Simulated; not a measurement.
# V2N: a relaxation, part 3 of 3

The task: find the equilibrium cell of V2N.

DFT PBE, scalar-relativistic, plane waves, PAW. The steps go on from the part before.

**4. Variant: occupations.method fermi_dirac**

input.yaml

```yaml
crystal:
  lattice:
    - [4.8872190803, 0.0, 0.0]
    - [-2.4436095402, 4.2324558774, 0.0]
    - [0.0, 0.0, 4.52632296]
  atoms:
    - { symbol: V, position: [0.66220112, 0.0, 0.75541129] }
    - { symbol: V, position: [0.66220112, 0.66220112, 0.24458871] }
    - { symbol: V, position: [0.0, 0.33779888, 0.24458871] }
    - { symbol: V, position: [0.0, 0.66220112, 0.75541129] }
    - { symbol: V, position: [0.33779888, 0.33779888, 0.75541129] }
    - { symbol: V, position: [0.33779888, 0.0, 0.24458871] }
    - { symbol: "N", position: [0.0, 0.0, 0.0] }
    - { symbol: "N", position: [0.33333333, 0.66666667, 0.5] }
    - { symbol: "N", position: [0.66666667, 0.33333333, 0.5] }
basis:
  ecutwfc: 420
kpoints:
  mp_grid: { grid: [12, 12, 8] }
hamiltonian:
  xc: pbe
scf:
  occupations: { method: fermi_dirac, width: 0.1 }
output:
  forces: true
  eigenvalues: true
  stress: true
relax:
  adjacent_minimum: "off"
  f_tol: 0.005
  max_steps: 80
  cell: { stress_tol: 0.05 }
```

The run is started by

```bash
> dft run input.yaml --threads 2 --pin off --max-ram 5120MiB --backend cpu --events-out ev --progress --plain --runs-dir out
```

Output:

```text
Warning: RAYON_NUM_THREADS=2 ignored (pool sized by the plan → 2); use --threads N
Engine: dft, x86_64-unknown-linux-gnu
Pseudopotentials: kind: paw
Pseudopotential: V, paw, valence charge 13, recommended cutoff 420 eV (normal), V.paw
Pseudopotential: N, paw, valence charge 5, recommended cutoff 420 eV (normal), N.paw
Functional definition: PBE
  parameter kappa = 0.804
  parameter beta = 0.06672455060314922
  exchange = pbe_x(kappa = kappa, mu = beta*pi^2/3)
  correlation = pbe_c(beta = beta)
Crystal: 9 atoms, lattice volume = 93.627 Å³
Basis set: ecut = 420 eV, 1845 PW (Γ), exchange–correlation on 72×72×64 points (8 copies of the dense FFT grid, shifted against one another)
Bands: 56, of which v1, the nominal top of the filled ones, is band 47 counted from 1 (46 counted from 0)
Symmetry: 12 space group operations
Space group: P-31m (ITA 162), of the structure as read, at distance tolerance 4.5e-5 Å
k-points: 131 of 1152
Non-local potential: V, projectors of the file, l = 0: 3, l = 1: 2, l = 2: 3, l = 3: 1
Non-local potential: N, projectors of the file, l = 0: 2, l = 1: 2, l = 2: 1
PAW form: soft (Blöchl's): semilocal exchange-correlation on the pseudo side does not see the compensation charge
PAW one-centre angular grid: V, 590 points (default); XC on 64 Gauss nodes
PAW one-centre angular grid: N, 110 points (default); XC on 64 Gauss nodes
Initial density: superposition of atomic densities (neutral atoms: chi_scale 0, normalization atom), corrected by the library's trained network
Initial wavefunctions: pseudopotential atomic-orbital guess
Functional: x = pbe(κ = 0.804, μ = 0.2195149727645171), c = pbe(β = 0.06672455060314922)
SCF iter   1: F=—  HF=-18635.345822 eV  |F-HF|=—  |Δ(HF+E_count)|=         —  Δρ=7.93e-3  dr2=4.17e-2  ethr=1.77e-3  ⟨swp⟩=5.2  Hψ=24449  notcnv=0
preconditioner: auto → Kerker (q_TF=auto, 2.725 Å⁻¹)  [metal: Δε(μ)=0.003 eV  Ē_g=6.457 eV  σ=0.100 eV  W_gap=0.01  n_scr=26 (ndim 8)  ℏωp=25.7 eV  f_vac=0.000  D(μ)=5.08/eV (n_scr^D=46)]
SCF iter   2: F=—  HF=-18635.338506 eV  |F-HF|=—  |Δ(HF+E_count)|=   7.32e-3  Δρ=3.93e-3  dr2=1.13e-2  ethr=4.49e-5  ⟨swp⟩=2.0  Hψ=10535  notcnv=0
SCF iter   3: F=—  HF=-18635.336791 eV  |F-HF|=—  |Δ(HF+E_count)|=   1.72e-3  Δρ=9.50e-4  dr2=1.23e-3  ethr=1.21e-5  ⟨swp⟩=2.0  Hψ=9439  notcnv=0
SCF iter   4: F=—  HF=-18635.336534 eV  |F-HF|=—  |Δ(HF+E_count)|=   2.57e-4  Δρ=2.50e-4  dr2=9.81e-5  ethr=1.33e-6  ⟨swp⟩=2.0  Hψ=9549  notcnv=0
SCF iter   5: F=—  HF=-18635.336566 eV  |F-HF|=—  |Δ(HF+E_count)|=   3.17e-5  Δρ=9.36e-5  dr2=7.26e-6  ethr=1.05e-7  ⟨swp⟩=2.0  Hψ=10306  notcnv=0
SCF iter   6: F=—  HF=-18635.336565 eV  |F-HF|=—  |Δ(HF+E_count)|=   4.05e-7  Δρ=2.66e-5  dr2=6.52e-7  ethr=7.81e-9  ⟨swp⟩=2.0  Hψ=10472  notcnv=0
SCF iter   7: F=—  HF=-18635.336565 eV  |F-HF|=—  |Δ(HF+E_count)|=   7.34e-8  Δρ=1.17e-5  dr2=1.07e-7  ethr=1.08e-10  ⟨swp⟩=6.6  Hψ=27409  notcnv=0
SCF iter   8: F=-18635.336565 eV  HF=-18635.336565 eV  |F-HF|=1.88e-9  |Δ(HF+E_count)|=   1.50e-8  Δρ=2.80e-6  dr2=5.41e-9  ethr=1.08e-10  ⟨swp⟩=4.3  Hψ=22275  notcnv=0
SCF 1 converged in 8 iterations: F = -18635.336565 eV  dr2 = 5.41e-9
relax step   1: F+E_penalty+E_count = -18635.33656525 eV  Δ(F+E_penalty+E_count) = +0.000e0 eV  max|allowed force component| = 1.230e-1 eV/Å  Δτ_max = 0.0000 Å  P = +2.096 GPa  Ω = 93.627 Å³  (8 SCF iters, dr2 threshold 1.00e-7 eV, accepted)
Crystal: 9 atoms, lattice volume = 94.308 Å³
Initial density: handed on by an earlier stage of this run
Initial wavefunctions: those handed on with the density
iter 1 solved again at ethr=1.84e-5 eV; its pass at ethr=3.10e-3 eV (dr2=1.71e-2 eV) is discarded
SCF iter   1: F=—  HF=-18635.351290 eV  |F-HF|=—  |Δ(HF+E_count)|=         —  Δρ=2.58e-3  dr2=1.60e-2  ethr=1.84e-5  ⟨swp⟩=1.4  Hψ=27995  notcnv=0
preconditioner: auto → Kerker (q_TF=auto, 2.722 Å⁻¹)  [metal: Δε(μ)=0.003 eV  Ē_g=6.412 eV  σ=0.100 eV  W_gap=0.01  n_scr=26 (ndim 8)  ℏωp=25.7 eV  f_vac=0.000  D(μ)=5.23/eV (n_scr^D=58)]
SCF iter   2: F=—  HF=-18635.348862 eV  |F-HF|=—  |Δ(HF+E_count)|=   2.43e-3  Δρ=1.63e-3  dr2=8.04e-3  ethr=1.72e-5  ⟨swp⟩=1.0  Hψ=7336  notcnv=0
SCF iter   3: F=—  HF=-18635.346640 eV  |F-HF|=—  |Δ(HF+E_count)|=   2.22e-3  Δρ=5.50e-4  dr2=3.43e-4  ethr=8.64e-6  ⟨swp⟩=2.0  Hψ=9917  notcnv=0
SCF iter   4: F=—  HF=-18635.346615 eV  |F-HF|=—  |Δ(HF+E_count)|=   2.48e-5  Δρ=1.52e-4  dr2=1.53e-5  ethr=3.69e-7  ⟨swp⟩=2.0  Hψ=10308  notcnv=0
SCF iter   5: F=—  HF=-18635.346616 eV  |F-HF|=—  |Δ(HF+E_count)|=   8.84e-7  Δρ=5.85e-5  dr2=2.79e-6  ethr=1.64e-8  ⟨swp⟩=2.2  Hψ=10852  notcnv=0
SCF iter   6: F=-18635.346616 eV  HF=-18635.346616 eV  |F-HF|=6.94e-8  |Δ(HF+E_count)|=   4.44e-7  Δρ=1.53e-5  dr2=2.28e-7  ethr=9.68e-10  ⟨swp⟩=6.2  Hψ=28749  notcnv=0
SCF 2 converged in 6 iterations: F = -18635.346616 eV  dr2 = 2.28e-7
relax step   2: F+E_penalty+E_count = -18635.34661567 eV  Δ(F+E_penalty+E_count) = -1.005e-2 eV  max|allowed force component| = 4.432e-2 eV/Å  Δτ_max = 0.0106 Å  P = +0.252 GPa  Ω = 94.308 Å³  energy of the carried Pulay correction = -1.655e-3 eV  (6 SCF iters, dr2 threshold 9.00e-7 eV, accepted)
Crystal: 9 atoms, lattice volume = 94.439 Å³
iter 1 solved again at ethr=2.46e-6 eV; its pass at ethr=3.10e-3 eV (dr2=2.29e-3 eV) is discarded
SCF iter   1: F=—  HF=-18635.347680 eV  |F-HF|=—  |Δ(HF+E_count)|=         —  Δρ=9.46e-4  dr2=2.14e-3  ethr=2.46e-6  ⟨swp⟩=1.8  Hψ=27050  notcnv=0
preconditioner: auto → Kerker (q_TF=auto, 2.721 Å⁻¹)  [metal: Δε(μ)=0.008 eV  Ē_g=6.411 eV  σ=0.100 eV  W_gap=0.02  n_scr=26 (ndim 8)  ℏωp=25.6 eV  f_vac=0.000  D(μ)=5.24/eV (n_scr^D=58)]
SCF iter   2: F=—  HF=-18635.347364 eV  |F-HF|=—  |Δ(HF+E_count)|=   3.17e-4  Δρ=6.12e-4  dr2=1.10e-3  ethr=2.30e-6  ⟨swp⟩=1.0  Hψ=7339  notcnv=0
SCF iter   3: F=—  HF=-18635.347039 eV  |F-HF|=—  |Δ(HF+E_count)|=   3.24e-4  Δρ=8.75e-5  dr2=6.19e-6  ethr=1.19e-6  ⟨swp⟩=2.0  Hψ=9911  notcnv=0
SCF iter   4: F=—  HF=-18635.347100 eV  |F-HF|=—  |Δ(HF+E_count)|=   6.07e-5  Δρ=3.36e-5  dr2=9.91e-7  ethr=6.66e-9  ⟨swp⟩=2.0  Hψ=10690  notcnv=0
iter 5 did not close the SCF: its close was put off for the readings that it lacked (scf_convergence_deferred on its scf_iter line)
SCF iter   5: F=-18635.347100 eV  HF=-18635.347100 eV  |F-HF|=1.05e-7  |Δ(HF+E_count)|=   7.86e-8  Δρ=1.27e-5  dr2=1.63e-7  ethr=1.07e-9  ⟨swp⟩=2.0  Hψ=9847  notcnv=0
SCF iter   6: F=-18635.347100 eV  HF=-18635.347100 eV  |F-HF|=1.27e-8  |Δ(HF+E_count)|=   2.35e-8  Δρ=4.86e-6  dr2=1.91e-8  ethr=1.75e-10  ⟨swp⟩=2.3  Hψ=23959  notcnv=0
SCF 3 converged in 6 iterations: F = -18635.347100 eV  dr2 = 1.91e-8
relax step   3: F+E_penalty+E_count = -18635.34709990 eV  Δ(F+E_penalty+E_count) = -4.842e-4 eV  max|allowed force component| = 8.813e-3 eV/Å  Δτ_max = 0.0042 Å  P = -0.064 GPa  Ω = 94.439 Å³  energy of the carried Pulay correction = -1.974e-3 eV  (6 SCF iters, dr2 threshold 1.74e-7 eV, accepted)
[... 11 lines left out ...]
relax step   4: F+E_penalty+E_count = -18635.34716950 eV  Δ(F+E_penalty+E_count) = -6.959e-5 eV  max|allowed force component| = 2.506e-4 eV/Å  Δτ_max = 0.0006 Å  P = +0.005 GPa  Ω = 94.418 Å³  energy of the carried Pulay correction = -1.923e-3 eV  (6 SCF iters, dr2 threshold 1.27e-8 eV, accepted)
[... 12 lines left out ...]
relax step   5: F+E_penalty+E_count = -18635.34916218 eV  Δ(F+E_penalty+E_count) = -1.993e-3 eV  max|allowed force component| = 2.716e-4 eV/Å  Δτ_max = 0.0000 Å  P = +0.034 GPa  Ω = 94.418 Å³  stress off target by 5.25e-2 GPa  SCF on the basis re-selected at this cell (its energy is not comparable with the rows above)  (6 SCF iters)
[... 13 lines left out ...]
relax step   6: F+E_penalty+E_count = -18635.34913425 eV  Δ(F+E_penalty+E_count) = +2.793e-5 eV  max|allowed force component| = 2.974e-5 eV/Å  Δτ_max = 0.0000 Å  P = -0.001 GPa  Ω = 94.430 Å³  energy of the carried Pulay correction = -2.978e-5 eV  (6 SCF iters, dr2 threshold 6.88e-9 eV, accepted)
iter 1 solved again at ethr=3.40e-7 eV; its pass at ethr=3.10e-3 eV (dr2=3.16e-4 eV) is discarded
SCF iter   1: F=—  HF=-18635.349096 eV  |F-HF|=—  |Δ(HF+E_count)|=         —  Δρ=1.98e-6  dr2=2.29e-9  ethr=3.40e-7  ⟨swp⟩=3.5  Hψ=42663  notcnv=0
eigensolver tolerance schedule: the retry pair's looser diagonalisation over-reported the residual by 137761.20 of it (diagonalisation noise at an unbounded share of the residual, at the tolerance the schedule requests for it); recorded, not acted on — ethr = c·dr2/N_el stays at c = 1.0e-1
SCF iter   2: F=—  HF=-18635.349161 eV  |F-HF|=—  |Δ(HF+E_count)|=   6.50e-5  Δρ=1.25e-6  dr2=1.21e-9  ethr=2.46e-12  ⟨swp⟩=3.8  Hψ=17874  notcnv=0
SCF iter   3: F=—  HF=-18635.349161 eV  |F-HF|=—  |Δ(HF+E_count)|=  1.82e-10  Δρ=6.57e-7  dr2=2.99e-10  ethr=1.30e-12  ⟨swp⟩=2.1  Hψ=8653  notcnv=0
iter 4 did not close the SCF: its close was put off for the readings that it lacked (scf_convergence_deferred on its scf_iter line)
SCF iter   4: F=-18635.349161 eV  HF=-18635.349161 eV  |F-HF|=7.28e-12  |Δ(HF+E_count)|=  4.37e-11  Δρ=1.35e-7  dr2=7.35e-12  ethr=1.00e-12  ⟨swp⟩=2.0  Hψ=8450  notcnv=0
iter 5 did not close the SCF: its close was put off for the readings that it lacked (scf_convergence_deferred on its scf_iter line)
SCF iter   5: F=-18635.349161 eV  HF=-18635.349161 eV  |F-HF|=0.00e0  |Δ(HF+E_count)|=  1.09e-11  Δρ=4.55e-8  dr2=1.37e-12  ethr=1.00e-12  ⟨swp⟩=1.0  Hψ=7336  notcnv=0
iter 6 did not close the SCF: its close was put off for the readings that it lacked (scf_convergence_deferred on its scf_iter line)
SCF iter   6: F=-18635.349161 eV  HF=-18635.349161 eV  |F-HF|=7.28e-12  |Δ(HF+E_count)|=  3.64e-12  Δρ=2.58e-8  dr2=4.74e-13  ethr=1.00e-12  ⟨swp⟩=1.0  Hψ=7336  notcnv=0
iter 7 did not close the SCF: its close was put off for the readings that it lacked (scf_convergence_deferred on its scf_iter line)
SCF iter   7: F=-18635.349161 eV  HF=-18635.349161 eV  |F-HF|=7.28e-12  |Δ(HF+E_count)|=  7.28e-12  Δρ=1.45e-8  dr2=1.49e-13  ethr=1.00e-12  ⟨swp⟩=1.0  Hψ=7336  notcnv=0
SCF iter   8: F=-18635.349161 eV  HF=-18635.349161 eV  |F-HF|=3.64e-12  |Δ(HF+E_count)|=  3.64e-12  Δρ=6.85e-9  dr2=3.28e-14  ethr=1.00e-12  ⟨swp⟩=1.2  Hψ=15417  notcnv=0
the search or the solves at the SCF's close seem to have found levels that the self-consistency loop had missed (the run counts 1). By its estimate they hold 2.35e-12 electrons. The energies and the density leave them out; if the run goes on with those levels, later outputs use occupations computed again with them
SCF 7 converged in 8 iterations: F = -18635.349161 eV  dr2 = 3.28e-14
relax step   7: F+E_penalty+E_count = -18635.34916132 eV  Δ(F+E_penalty+E_count) = -2.707e-5 eV  max|allowed force component| = 2.762e-5 eV/Å  Δτ_max = 0.0000 Å  P = -0.001 GPa  Ω = 94.430 Å³  stress off target by 1.56e-3 GPa  SCF on the basis re-selected at this cell (its energy is not comparable with the rows above)  (8 SCF iters)
basis re-selected at this cell: Δ(F+E_penalty+E_count) = -2.707e-5 eV, ΔP = +0.000 GPa vs the last step (what re-selecting the basis moved, of the pressure what is left beyond the Pulay correction that the steps carried, after the strain that the cell walked since its last selection, with what the two solves' SCF thresholds leave and, on support functions, any second-order correction that the steps lacked; it is no measure of the basis error at this ecutwfc). This SCF's stress stands 1.56e-3 GPa from its target on what of the cell is left free (relax.cell.stress_tol is 5.00e-2 GPa) and its largest allowed force component is 2.76e-5 eV/Å (relax.f_tol is 5.00e-3 eV/Å): within both
SCF converged after 8 iterations
Free energy (F): -18635.349161 eV
Harris-Foulkes:  -18635.349161 eV  (|F-HF|=3.64e-12)
Internal energy: -18635.172866 eV  (E = F + TS)
E sigma→0 (E₀):  -18635.261014 eV
Entropy (-TS):   -0.176295 eV (-19.588 meV/atom)
Fermi energy:    17.262543 eV
--- Per-component energies (eV) ---
  E_band       = -791.882176
  E_kinetic    = 2421.212734
  E_local      = -5826.974673  (includes V_loc(G=0)·N_el)
  E_nonlocal   = -145.213025
  E_hartree    = 2613.595533
  E_xc         = -967.885547
  E_vxc        = -1228.446815  (∫ρ·V_xc dr)
  E_paw        = -7055.714112  (= ΣΔE_a)
  E_vpaw       = -1239.653544  (= ΣTr[D̂ρ^β])
  E_aug_tail   = 0.002068  (compensation charges beyond the density's cutoff)
  E_ewald      = -9674.195845
  E_smearing   = -0.176295  (= −TS)
  E_closure    = 0.000000  (closes the sum)
  Σ components = -18635.349161   (vs F -18635.349161, Δ=0.00e0)
--- Forces (eV/Å), atoms counted from 1 ---
  atom   1  V      0.00000615    -0.00000000    -0.00002762
  atom   2  V      0.00000308     0.00000533     0.00002762
  atom   3  V      0.00000308    -0.00000533     0.00002762
  atom   4  V     -0.00000308     0.00000533    -0.00002762
  atom   5  V     -0.00000308    -0.00000533    -0.00002762
  atom   6  V     -0.00000615     0.00000000     0.00002762
  atom   7  N      0.00000000    -0.00000000     0.00000000
  atom   8  N      0.00000000     0.00000000    -0.00000000
  atom   9  N     -0.00000000    -0.00000000     0.00000000
  max |Σ_I F_I| component: 8.10e-18 eV/Å
--- Stress (GPa, compression-positive) ---
       -0.001547      -0.000000       0.000000
       -0.000000      -0.001547      -0.000000
        0.000000      -0.000000       0.001559
  P = ⅓ Tr σ = -0.0005 GPa (-0.005 kbar)
--- Band table (eV; the first three rows and the last of 131) ---
  k-point 0: bands = ["-47.3584", "-47.2421", "-47.2267", "-47.2267", "-47.2238", "-47.2238", "-21.6897", "-21.4347", "-21.3078", "-21.3078", "-21.3023", "-21.3023", "-21.2011", "-21.1822", "-21.1697", "-21.1278", "-21.1278", "-21.1012", "-21.1012", "-20.8820", "-20.8820", "-20.8140", "-20.8140", "-20.7822", "0.2020", "1.5740", "1.8078", "9.9118", "10.6154", "10.6154", "11.1015", "11.1015", "11.6854", "11.7560", "11.7560", "11.9991", "13.0382", "14.8429", "15.2828", "15.2828", "15.9378", "15.9505", "15.9505", "16.7028", "16.9253", "16.9253", "17.0324", "17.0324", "17.4337", "17.4337", "17.4811", "18.7375", "18.7375", "18.8306", "19.0207", "19.0207"]
  k-point 1: bands = ["-47.3541", "-47.2465", "-47.2268", "-47.2268", "-47.2238", "-47.2238", "-21.6680", "-21.4263", "-21.3788", "-21.3788", "-21.2377", "-21.2377", "-21.2098", "-21.1984", "-21.1607", "-21.1607", "-21.1580", "-21.0678", "-21.0678", "-20.8796", "-20.8796", "-20.8094", "-20.8094", "-20.8018", "0.2598", "1.5763", "1.7528", "9.9341", "10.4241", "10.4241", "11.2999", "11.2999", "11.6565", "11.7495", "11.7495", "11.7562", "13.3613", "14.9270", "15.3432", "15.3432", "15.9045", "15.9260", "15.9260", "16.6440", "16.7311", "16.7311", "17.2337", "17.2337", "17.4355", "17.5897", "17.5897", "18.6386", "18.6441", "18.6441", "18.9886", "18.9886"]
  k-point 2: bands = ["-47.3416", "-47.2592", "-47.2269", "-47.2269", "-47.2236", "-47.2236", "-21.6066", "-21.4417", "-21.4417", "-21.4023", "-21.2449", "-21.2346", "-21.2321", "-21.2321", "-21.1495", "-21.1495", "-21.1254", "-21.0358", "-21.0358", "-20.8763", "-20.8763", "-20.8550", "-20.7962", "-20.7962", "0.4215", "1.5819", "1.5975", "9.9988", "10.1608", "10.1608", "11.3647", "11.5172", "11.5172", "11.5901", "11.7997", "11.7997", "13.9935", "15.1449", "15.4960", "15.4960", "15.8436", "15.8965", "15.8965", "16.4758", "16.5130", "16.5130", "17.2076", "17.5372", "17.5372", "17.8946", "17.8946", "18.2540", "18.5078", "18.5078", "18.8656", "18.8656"]
  k-point 130: bands = ["-47.2823", "-47.2823", "-47.2793", "-47.2204", "-47.2204", "-47.2175", "-21.5608", "-21.4249", "-21.4249", "-21.3354", "-21.3354", "-21.3031", "-21.3031", "-21.2072", "-21.1195", "-21.0538", "-21.0538", "-21.0373", "-20.9849", "-20.9642", "-20.9642", "-20.9192", "-20.7718", "-20.7718", "1.2046", "1.2046", "1.2380", "9.9760", "9.9760", "10.0204", "11.2311", "11.2311", "11.4343", "12.1004", "12.2518", "12.2518", "14.3233", "14.3233", "14.7652", "14.9036", "15.1077", "15.1077", "16.0802", "16.0876", "16.0876", "17.9347", "17.9347", "18.0646", "18.1576", "18.2191", "18.2191", "18.5225", "18.5225", "18.6263", "19.0414", "19.1236"]
--- Relaxed structure (5 steps of the walk, 5 accepted, 2 SCFs on fresh bases) ---
  F+E_penalty+E_count = -18635.34916132 eV   max|allowed force component| = 2.762e-5 eV/Å   (the final SCF, on the basis selected at the relaxed cell)
  cell:  # Å, volume = 94.4304 Å³
    - [4.903388527401156, 2.8963024945028266e-11, 5.60960567548291e-30]
    - [-2.4516942637256607, 4.246459029340089, -8.225266690853406e-19]
    - [1.0390636357370101e-29, -8.796361864893755e-19, 4.535116719035072]
  atoms:
    - { symbol: V, position: [0.6643861502776492, 1.5247873091889174e-19, 0.7529834291432944] }
    - { symbol: V, position: [0.6643861502776494, 0.6643861502776494, 0.24701657085670575] }
    - { symbol: V, position: [-2.772999139205772e-17, 0.3356138497223507, 0.24701657085670575] }
    - { symbol: V, position: [7.798868039416801e-20, 0.6643861502776494, 0.7529834291432944] }
    - { symbol: V, position: [0.33561384972235075, 0.33561384972235075, 0.7529834291432944] }
    - { symbol: V, position: [0.33561384972235075, -1.0075785625750812e-19, 0.24701657085670575] }
    - { symbol: N, position: [1.5392749135677112e-20, 2.5860437101879342e-20, 2.1291791879374857e-20] }
    - { symbol: N, position: [0.3333333333333333, 0.6666666666666667, 0.5] }
    - { symbol: N, position: [0.6666666666666667, 0.33333333333333337, 0.5] }
```

Run time: 3.5 min. Hardware: 2 threads of Intel Xeon at 2.70GHz, shared host; peak memory 0.81 GiB.

```csv
run,ending,energy change,pressure (GPa),gap (eV),force (eV/Å),cycles,time
step 3,converged,0,0.0,0.00,0.00,-,2.2 min
variant,converged,+0.5 meV/atom (σ→0),0.0,0.00,0.00,46,3.5 min
```

Changing the smearing moves the energy by +0.5 meV/atom (σ→0 values), and the final volume goes from 94.36 to 94.43 Å³. Cost: 3.5 min against 2.2 min.

**5. Results**

What follows sums up all 3 parts. Changes of volume or cell count from the first structure of part 1.

| quantity | value |
| --- | --- |
| relaxed cell | a = 4.901 Å, b = 4.901 Å, c = 4.536 Å, α = 90.00°, β = 90.00°, γ = 120.00° |
| space group (0.01 Å) | P-31m (No. 162) |
| volume | 10.48 Å³/atom |
| formation energy (elements from runs with the same settings, not shown) | -0.97 eV/atom |
| gap on the mesh | none (metal) |
| step 4, run with occupations.method fermi_dirac (against step 3) | +0.5 meV/atom; the final volume goes from 94.36 to 94.43 Å³ |

The cell grew by 0.8 % in volume on relaxing. A spin-polarised run here lost its starting moments, which speaks against magnetism, though one start doesn't rule it out.
